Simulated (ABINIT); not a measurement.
# TiSeS (P3m1) in ABINIT: further runs

One crystal, TiSeS, is run at these levels: PBEsol, LDA; tasks: single point, relaxation of cell and atoms.

All numbers are computed with ABINIT 10.8.3 (patched build); they aren't measurements. Logs are shortened: lines on timing, memory, paths and dates and some standing lists are left out, and cuts for length are marked. The log counts tension as positive stress, the text compression.

### 1 The structure

The structure is trigonal, space group P3m1 (No. 156). The conventional cell has a = 3.488 Å, b = 3.488 Å, c = 6.182 Å, α = 90.00°, β = 90.00°, γ = 120.00°. Around Se (site symmetry 3m) lie 3 Ti at 2.57 Å. Ti (site symmetry 3m) has 3 S at 2.41 Å and 3 Se at 2.57 Å as nearest neighbours. S (site symmetry 3m) is surrounded by 3 Ti at 2.41 Å.

The cell comes from a database or a generator and needn't be the stable form of this composition.

### 2 Single point, PBEsol (cell squeezed)

run.abi

```
# Pseudopotentials
pp_dirpath "./"
pseudos "Se.upf, Ti.upf, S.upf"

# Structure
acell 3*1.0 Angstrom
rprim
     3.3926504605     0.0000000000     0.0000000000
    -1.6963252302     2.9381214849     0.0000000000
     0.0000000000     0.0000000000     6.0124407861
ntypat 3
znucl 34 22 16
natom 3
typat 1 2 3
xred
     0.6666666667     0.3333333333     0.2432106800
     0.3333333333     0.6666666667     0.9859768000
     0.0000000000     0.0000000000     0.7708135100
chkprim 0
chksymtnons 0
tolsym 1.0e-6

# Plane-wave basis
ecut 1414.992085 eV

# k points
kptopt 1
ngkpt 7 7 4
nshiftk 1
shiftk 0.0 0.0 0.0

# Exchange and correlation
ixc -116133

# Bands and occupations
nband 26
occopt 3
tsmear 0.00183747

# SCF cycle
nstep 100
tolvrs 1.0e-10

# Output
iomode 3
prtwf 0
prtden 0
prteig 0
prtebands 0
prtvol 2
```

Potentials or basis: PseudoDojo NC SR PBEsol v0.4 stringent.

Run with:

```console
> abinit run.abi > log 2>&1
```

run.abo:

```text
.Version 10.8.3 of ABINIT
 Symmetries : space group P3 m 1 (#156); Bravais hP (primitive hexag.)
================================================================================
 Values of the parameters that define the memory need of the present run
     intxc =       0    ionmov =       0      iscf =       7    lmnmax =       6
     lnmax =       6     mgfft =      75  mpssoang =       3    mqgrid =    3689
     natom =       3  nloc_mem =       1    nspden =       1   nspinor =       1
    nsppol =       1      nsym =       6    n1xccc =    2501    ntypat =       3
    occopt =       3   xclevel =       2
       mpw =        7276          nfft =      151875          nkpt =          28
================================================================================
================================================================================

--------------------------------------------------------------------------------
------------- Echo of variables that govern the present computation ------------
--------------------------------------------------------------------------------
 -outvars: echo values of preprocessed input variables --------
            acell      1.8897261259E+00  1.8897261259E+00  1.8897261259E+00 Bohr
              amu      7.89600000E+01  4.78800000E+01  3.20660000E+01
          chkprim           0
      chksymtnons           0
             ecut      5.20000000E+01 Hartree
              ixc     -116133
         kptrlatt        7    0    0      0    7    0      0    0    4
          kptrlen      4.48782615E+01
            natom           3
            nband          26
            ngfft          45      45      75
             nkpt          28
            nstep         100
             nsym           6
           ntypat           3
           occopt           3
           prtden           0
        prtebands           0
           prteig           0
           prtvol           2
            prtwf           0
            rprim      3.3926504605E+00  0.0000000000E+00  0.0000000000E+00
                      -1.6963252302E+00  2.9381214849E+00  0.0000000000E+00
                       0.0000000000E+00  0.0000000000E+00  6.0124407861E+00
          spgroup         156
           tolsym      1.00000000E-06
           tolvrs      1.00000000E-10
           tsmear      1.83747000E-03 Hartree
            typat      1  2  3
           xangst      1.6963252304E+00  9.7937382820E-01  1.4622898120E+00
                       2.0296631950E-10  1.9587476565E+00  5.9281271265E+00
                       1.6963285094E-10 -9.7937499666E-11  4.6344705860E+00
            xcart      3.2055901060E+00  1.8507483102E+00  2.7633272615E+00
                       3.8355075663E-10  3.7014966206E+00  1.1202536709E+01
                       3.2055963024E-10 -1.8507505182E-10  8.7578801461E+00
             xred      6.6666666670E-01  3.3333333330E-01  2.4321068000E-01
                       3.3333333337E-01  6.6666666663E-01  9.8597680000E-01
                       3.3333410106E-11 -3.3333373099E-11  7.7081351000E-01
            znucl       34.00000   22.00000   16.00000

================================================================================

 chkinp: Checking input parameters for consistency.

================================================================================
== DATASET  1 ==================================================================

--- !DatasetInfo
iteration_state: {dtset: 1, }
dimensions: {natom: 3, nkpt: 28, mband: 26, nsppol: 1, nspinor: 1, nspden: 1, mpw: 7276, }
cutoff_energies: {ecut:  52.0, pawecutdg:  -1.0, }
electrons: {nelect:   4.20000000E+01, charge:   0.00000000E+00, occopt:   3.00000000E+00, tsmear:   1.83747000E-03, }
meta: {optdriver: 0, ionmov: 0, optcell: 0, iscf: 7, paral_kgb: 0, }
...

 Real(R)+Recip(G) space primitive vectors, cartesian coordinates (Bohr,Bohr^-1):
 R(1)=  6.4111802  0.0000000  0.0000000  G(1)=  0.1559775  0.0900537  0.0000000
 R(2)= -3.2055901  5.5522449  0.0000000  G(2)=  0.0000000  0.1801073  0.0000000
 R(3)=  0.0000000  0.0000000 11.3618664  G(3)=  0.0000000  0.0000000  0.0880137
 Unit cell volume ucvol=  4.0444203E+02 bohr^3
 Angles (23,13,12)=  9.00000000E+01  9.00000000E+01  1.20000000E+02 degrees

 getcut: wavevector=  0.0000  0.0000  0.0000  ngfft=  45  45  75
         ecut(hartree)=     52.000   => boxcut(ratio)=   2.00639

--- Pseudopotential description ------------------------------------------------
- pspini: atom type   1  psp file is ./Se.upf
12 -116133 2 -1 1198                          pspcod,pspxc,lmax,lloc,mmax
     nproj     2     2     2

[... 216 lines left out ...]
  2.32E-16 8.01E-17 3.87E-16 3.94E-16 4.20E-16 9.37E-16 9.70E-14 2.65E-13
  2.94E-11 1.90E-08
   0.2857  0.2857  0.5000    1  2.67092E-11 kpt; spin; max resid(k); each band:
  5.00E-15 2.88E-15 2.90E-15 8.18E-15 7.40E-16 6.38E-17 6.54E-17 2.56E-15
  2.56E-15 3.54E-15 2.95E-16 2.86E-16 1.04E-15 4.50E-17 1.11E-15 1.17E-16
  2.61E-16 1.67E-16 3.42E-16 2.60E-16 4.83E-16 2.17E-15 8.02E-16 3.12E-15
  3.15E-12 2.67E-11
 reduced coordinates (array xred) for    3 atoms
       0.666666666700      0.333333333300      0.243210680000
       0.333333333367      0.666666666633      0.985976800000
       0.000000000033     -0.000000000033      0.770813510000
 rms dE/dt=  1.0276E-01; max dE/dt=  1.9515E-01; dE/dt below (all hartree)
    1       0.000000000000      0.000000000000     -0.235473789635
    2       0.000000000000      0.000000000000      0.038747874139
    3       0.000000000000      0.000000000000      0.195146571954

 cartesian coordinates (angstrom) at end:
    1      1.69632523043630     0.97937382820206     1.46228981204712
    2      0.00000000020297     1.95874765650206     5.92812712646836
    3      0.00000000016963    -0.00000000009794     4.63447058600090

 cartesian forces (hartree/bohr) at end:
    1     -0.00000000000000     0.00000000000000     0.02067858684599
    2     -0.00000000000000     0.00000000000000    -0.00345667872567
    3     -0.00000000000000    -0.00000000000000    -0.01722190812032
 frms,max,avg= 9.0440078E-03 2.0678587E-02   0.000E+00  0.000E+00  4.633E-05 h/b

 cartesian forces (eV/Angstrom) at end:
    1     -0.00000000000000     0.00000000000000     1.06333568883083
    2     -0.00000000000000     0.00000000000000    -0.17774956679589
    3     -0.00000000000000    -0.00000000000000    -0.88558612203494
 frms,max,avg= 4.6506158E-01 1.0633357E+00   0.000E+00  0.000E+00  2.383E-03 e/A
 length scales=  1.889726125908  1.889726125908  1.889726125908 bohr
              =  1.000000000000  1.000000000000  1.000000000000 angstroms
 Fermi (or HOMO) energy (hartree) =   0.23043   Average Vxc (hartree)=  -0.38886
 Eigenvalues (hartree) for nkpt=  28  k points:
 kpt#   1, nband= 26, wtk=  0.00510, kpt=  0.0000  0.0000  0.0000 (reduced coord)
  -7.38490   -5.16883   -5.16883   -5.16719   -1.87167   -1.50919   -1.50919   -1.50782
  -1.50782   -1.50715   -1.00386   -1.00210   -1.00210   -0.29328   -0.23411    0.02499
   0.12073    0.12073    0.21397    0.24592    0.24592    0.24754    0.24754    0.26555
   0.37432    0.37432
      occupation numbers for kpt#   1
   2.00000    2.00000    2.00000    2.00000    2.00000    2.00000    2.00000    2.00000
   2.00000    2.00000    2.00000    2.00000    2.00000    2.00000    2.00000    2.00000
   2.00000    2.00000    1.99974    0.00043    0.00043    0.00018    0.00018    0.00000
   0.00000    0.00000
 kpt#   2, nband= 26, wtk=  0.03061, kpt=  0.1429  0.0000  0.0000 (reduced coord)
  -7.38490   -5.16883   -5.16883   -5.16719   -1.87158   -1.50919   -1.50917   -1.50782
  -1.50782   -1.50714   -1.00363   -1.00317   -1.00234   -0.28385   -0.23148    0.03624
   0.10209    0.12351    0.17997    0.21039    0.21816    0.25222    0.27897    0.28028
   0.35274    0.36890
      occupation numbers for kpt#   2
   2.00000    2.00000    2.00000    2.00000    2.00000    2.00000    2.00000    2.00000
[... 248 lines left out ...]
      occupation numbers for kpt#  27
   2.00000    2.00000    2.00000    2.00000    2.00000    2.00000    2.00000    2.00000
   2.00000    2.00000    2.00000    2.00000    2.00000    2.00000    2.00000    2.00000
   2.00000    2.00000    2.00000    2.00000    2.00000    0.00022    0.00000    0.00000
   0.00000    0.00000
 kpt#  28, nband= 26, wtk=  0.03061, kpt=  0.2857  0.2857  0.5000 (reduced coord)
  -7.38490   -5.16883   -5.16883   -5.16719   -1.87112   -1.50914   -1.50911   -1.50785
  -1.50782   -1.50709   -1.00660   -1.00511   -1.00252   -0.22269   -0.21931    0.05055
   0.05694    0.09100    0.11599    0.14337    0.14919    0.26864    0.28061    0.29255
   0.35053    0.38197
      occupation numbers for kpt#  28
   2.00000    2.00000    2.00000    2.00000    2.00000    2.00000    2.00000    2.00000
   2.00000    2.00000    2.00000    2.00000    2.00000    2.00000    2.00000    2.00000
   2.00000    2.00000    2.00000    2.00000    2.00000    0.00000    0.00000    0.00000
   0.00000    0.00000
 Total charge density [el/Bohr^3]
)     Maximum=    7.6305E+00  at reduced coord.    0.6889    0.3333    0.2800
)Next maximum=    7.6305E+00  at reduced coord.    0.6667    0.3111    0.2800
)     Minimum=    1.1256E-03  at reduced coord.    0.0000    0.0000    0.7733
)Next minimum=    1.9166E-03  at reduced coord.    0.3333    0.6667    0.5067
   Integrated=    4.2000E+01

--- !EnergyTerms
iteration_state     : {dtset: 1, }
comment             : Components of total free energy in Hartree
kinetic             :  1.73388259208105E+02
hartree             :  1.82407392238919E+02
xc                  : -4.04060162064672E+01
Ewald energy        : -1.66971430797930E+02
psp_core            :  5.06427141755337E+00
local_psp           : -4.78267865373358E+02
non_local_psp       : -8.37604105388090E+01
internal            : -4.08545800051987E+02
'-kT*entropy'       : -2.04440496084823E-04
total_energy        : -4.08546004492483E+02
total_energy_eV     : -1.11171031274973E+04
band_energy         : -7.01610280544103E+01
...

 Cartesian components of stress tensor (hartree/bohr^3)
  sigma(1 1)= -1.39641617E-04  sigma(3 2)=  0.00000000E+00
  sigma(2 2)= -1.39641617E-04  sigma(3 1)=  0.00000000E+00
  sigma(3 3)= -2.24421865E-04  sigma(2 1)= -2.10712838E-13

-Cartesian components of stress tensor (GPa)         [Pressure=  4.9398E+00 GPa]
- sigma(1 1)= -4.10839823E+00  sigma(3 2)=  0.00000000E+00
- sigma(2 2)= -4.10839821E+00  sigma(3 1)=  0.00000000E+00
- sigma(3 3)= -6.60271923E+00  sigma(2 1)= -6.19938574E-09

== END DATASET(S) ==============================================================
================================================================================

 -outvars: echo values of variables after computation  --------
            acell      1.8897261259E+00  1.8897261259E+00  1.8897261259E+00 Bohr
           etotal     -4.0854600449E+02
            fcart     -0.0000000000E+00  1.2932403651E-28  2.0678586846E-02
                      -0.0000000000E+00  1.2932403651E-28 -3.4566787257E-03
                      -0.0000000000E+00 -2.5864807302E-28 -1.7221908120E-02
            rprim      3.3926504605E+00  0.0000000000E+00  0.0000000000E+00
                      -1.6963252302E+00  2.9381214849E+00  0.0000000000E+00
                       0.0000000000E+00  0.0000000000E+00  6.0124407861E+00
           strten     -1.3964161740E-04 -1.3964161695E-04 -2.2442186509E-04
                       0.0000000000E+00  0.0000000000E+00 -2.1071283834E-13
           xangst      1.6963252304E+00  9.7937382820E-01  1.4622898120E+00
                       2.0296631950E-10  1.9587476565E+00  5.9281271265E+00
                       1.6963285094E-10 -9.7937499666E-11  4.6344705860E+00
             xred      6.6666666670E-01  3.3333333330E-01  2.4321068000E-01
                       3.3333333337E-01  6.6666666663E-01  9.8597680000E-01
                       3.3333410106E-11 -3.3333373099E-11  7.7081351000E-01
 Calculation completed.
```

Wall time 2.3 min (1 thread of AMD EPYC 9R45 (Zen 5), shared host); peak memory 0.18 GiB.

Results:

```yaml
Free_energy: -11117.1031 eV
Pressure: 4.9 GPa
Largest_force: 1.063 eV/Å
Band_gap_on_the_k_mesh: none (metal or under the smearing width)
Valence_electrons_inside_the_program's_atomic_spheres: Se 21.27; Ti 9.51; S 3.95
```

Forces on the atoms (eV/Å):
```
Se   0.000  0.000  1.063
Ti   0.000  0.000 -0.178
S    0.000  0.000 -0.886
```

Levels at points of the mesh, in eV from the Fermi level:
| k point | band 17 | band 18 | band 19 | band 20 | band 21 | band 22 | band 23 | band 24 | band 25 | band 26 |
| --- | --- | --- | --- | --- | --- | --- | --- | --- | --- | --- |
| (0.00, 0.00, 0.00) | -2.99 | -2.99 | -0.45 | 0.42 | 0.42 | 0.47 | 0.47 | 0.96 | 3.92 | 3.92 |
| (0.00, 0.00, 0.50) | -2.96 | -2.96 | -2.51 | 0.35 | 0.35 | 0.42 | 0.42 | 1.51 | 4.12 | 4.12 |

Caveat: this functional lacks dispersion, which binds the layers, so the pressure and a relaxed spacing across them are unreliable.

### 3 Relaxation of cell and atoms, LDA

run.abi

```
# Pseudopotentials
pp_dirpath "./"
pseudos "Se.upf, Ti.upf, S.upf"

# Structure
acell 3*1.0 Angstrom
rprim
     3.4882679803     0.0000000000     0.0000000000
    -1.7441339901     3.0209286861     0.0000000000
     0.0000000000     0.0000000000     6.1818937500
ntypat 3
znucl 34 22 16
natom 3
typat 1 2 3
chkprim 0
chksymtnons 0
tolsym 1.0e-6
xred
            2/3            1/3   0.2432106800
            1/3            2/3   0.9859768000
            0.0            0.0   0.7708135100

# Plane-wave basis
ecut 43.0
ecutsm 0.5

# k points
kptopt 1
ngkpt 7 7 4
nshiftk 1
shiftk 0.0 0.0 0.0

# Exchange and correlation
ixc 7

# Bands and occupations
nband 21
occopt 3
tsmear 0.05 eV

# SCF cycle
nstep 80
tolvrs 1.0e-12

# Output
iomode 3
prteig 0
prtebands 0
prtwf 0
prtden 0

# Relaxation
ionmov 2
optcell 2
ntime 50
tolmxf 2.0e-5
dilatmx 1.08
```

Potentials or basis: PseudoDojo NC SR LDA v0.4.1 standard.

Run with:

```console
> mpirun --bind-to none -np 4 abinit run.abi > log 2>&1
```

run.abo:

```text
.Version 10.8.3 of ABINIT
 Symmetries : space group P3 m 1 (#156); Bravais hP (primitive hexag.)
================================================================================
 Values of the parameters that define the memory need of the present run
     intxc =       0    ionmov =       2      iscf =       7    lmnmax =       6
     lnmax =       6     mgfft =      80  mpssoang =       3    mqgrid =    3725
     natom =       3  nloc_mem =       1    nspden =       1   nspinor =       1
    nsppol =       1      nsym =       6    n1xccc =    2501    ntypat =       3
    occopt =       3   xclevel =       1
       mpw =        7490          nfft =      162000          nkpt =          28
================================================================================
================================================================================

--------------------------------------------------------------------------------
------------- Echo of variables that govern the present computation ------------
--------------------------------------------------------------------------------
 -outvars: echo values of preprocessed input variables --------
            acell      1.8897261259E+00  1.8897261259E+00  1.8897261259E+00 Bohr
              amu      7.89600000E+01  4.78800000E+01  3.20660000E+01
          chkprim           0
      chksymtnons           0
          dilatmx      1.08000000E+00
             ecut      4.30000000E+01 Hartree
           ecutsm      5.00000000E-01 Hartree
           ionmov           2
              ixc           7
         kptrlatt        7    0    0      0    7    0      0    0    4
[... 1632 lines left out ...]
...

 rms coord change=  1.1567E-02   atom, delta coord (reduced):
     1        0.000000000000      0.000000000000      0.024918884726
     2        0.000000000000      0.000000000000     -0.000783495266
     3       -0.000000000000      0.000000000000     -0.024135389460

 Cartesian components of stress tensor (hartree/bohr^3)
  sigma(1 1)= -3.57048430E-08  sigma(3 2)=  0.00000000E+00
  sigma(2 2)= -3.57044526E-08  sigma(3 1)=  0.00000000E+00
  sigma(3 3)= -3.99551602E-08  sigma(2 1)= -2.04865323E-13

-Cartesian components of stress tensor (GPa)         [Pressure=  1.0922E-03 GPa]
- sigma(1 1)= -1.05047275E-03  sigma(3 2)=  0.00000000E+00
- sigma(2 2)= -1.05046126E-03  sigma(3 1)=  0.00000000E+00
- sigma(3 3)= -1.17552140E-03  sigma(2 1)= -6.02734589E-09

== END DATASET(S) ==============================================================
================================================================================

 -outvars: echo values of variables after computation  --------
            acell      6.3725324548E+00  6.3725324547E+00  1.0732769977E+01 Bohr
           etotal     -1.9172591041E+02
            fcart      8.3627564216E-29 -1.4484719014E-28  2.6165099297E-07
                      -8.2747274066E-29  1.4332248287E-28  7.9385505157E-06
                      -8.8029014964E-31  1.5247072646E-30 -8.2002015086E-06
            rprim      1.0000000000E+00  0.0000000000E+00  0.0000000000E+00
                      -5.0000000000E-01  8.6602540379E-01  0.0000000000E+00
                       0.0000000000E+00  0.0000000000E+00  1.0000000000E+00
           strten     -3.5704842999E-08 -3.5704452644E-08 -3.9955160231E-08
                       0.0000000000E+00  0.0000000000E+00 -2.0486532291E-13
           xangst      1.6860994743E+00  9.7346998533E-01  1.5228518582E+00
                       3.2224210529E-11  1.9469399707E+00  5.5954421002E+00
                      -1.0866259018E-26  4.3017485597E-27  4.2407862202E+00
             xred      6.6666666667E-01  3.3333333333E-01  2.6812956473E-01
                       3.3333333333E-01  6.6666666667E-01  9.8519330473E-01
                      -2.4858092470E-27  1.4729947591E-27  7.4667812054E-01
 Calculation completed.
```

It took 16 min on 4 MPI ranks of Intel Xeon Platinum 8488C (Sapphire Rapids), shared host; peak memory 0.44 GiB.

What came out:

| Quantity | Value |
| --- | --- |
| Free energy | -5217.1278 eV |
| Relaxed volume | 18.64 Å³/atom |
| Relaxed cell | a = 3.372 Å, b = 3.372 Å, c = 5.680 Å, α = 90.00°, β = 90.00°, γ = 120.00° |
| Space group after relaxing (to 0.05 Å) | P3m1 (No. 156) |
| Energy gained by relaxing | 42.8 meV/atom |
| Ionic steps | 13 |
| Pressure after relaxing | 0.0 GPa |
| Band gap on the k mesh | none (metal or under the smearing width) |

The path:
```tsv
step	energy change (eV)	largest force (eV/Å)	pressure (GPa)	volume (Å³)
1	0.0000	0.3000	-5.20	65.14
2	-0.0320	0.1391	-3.85	64.11
3	-0.0701	0.4435	0.24	61.30
4	-0.0741	0.4000	0.10	61.23
5	-0.0899	0.1205	-0.31	60.16
6	-0.0910	0.1061	-0.34	60.11
7	-0.1108	0.4569	-0.01	57.68
8	-0.1153	0.4815	0.03	56.99
9	-0.1228	0.3583	0.20	55.31
10	-0.1266	0.2151	-0.15	55.91
11	-0.1283	0.0186	-0.11	56.00
12	-0.1283	0.0011	-0.02	55.96
13	-0.1283	0.0004	0.00	55.93
```

Final structure:
```
Se Ti S
1.0
     3.37220    0.00000    0.00000
    -1.68610    2.92041    0.00000
     0.00000    0.00000    5.67954
Se Ti S
1 1 1
Direct
  0.66667 0.33333 0.26813
  0.33333 0.66667 0.98519
  0.00000 0.00000 0.74668
```
